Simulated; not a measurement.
Crystal: FePt3 (Isoferroplatinum).

```
Pt Fe
1.0
     3.86400    0.00000    0.00000
     0.00000    3.86400    0.00000
     0.00000    0.00000    3.86400
Pt Fe
3 1
Direct
  0.50000 0.50000 0.00000
  0.50000 0.00000 0.50000
  0.00000 0.50000 0.50000
  0.00000 0.00000 0.00000
```

Base run:

```yaml
Program: an electronic-structure code
Functional: PBE
Potentials_or_basis: built-in PAW
Cutoff: "420 eV (not typed: the program's choice for these potentials)"
k_mesh: 7 × 7 × 7
Occupations: fermi-dirac, width 0.05 eV
Spin: collinear spin, ferromagnetic start
Starting_moments: "[0.0, 0.0, 0.0, 3.0] μB"
```

Its results: band gap on the k mesh none (metal or under the smearing width); pressure 9.4 GPa; net moment 4.30 μB per cell; site moments Pt +0.37; Fe +3.24 μB.

Task: The run is repeated on the same cell with these changes: occupations from fermi-dirac, width 0.05 eV to gaussian, width 0.011 eV. What comes out?

Result: Band gap on the k mesh none (metal or under the smearing width); pressure 9.7 GPa; net moment 4.49 μB per cell; site moments Pt +0.43; Fe +3.27 μB.

Caveats: spin-orbit coupling is left out, which moves the levels of the heavy elements (some runs).

Wall times with 4 atoms in the input: PBE single point, 5.2 s; PBE band structure, 9.2 s. They ran on 2 threads of Arm Neoverse V2. This isn't a like-for-like benchmark. The hosts were shared, so the times are rough. The program was a development build.
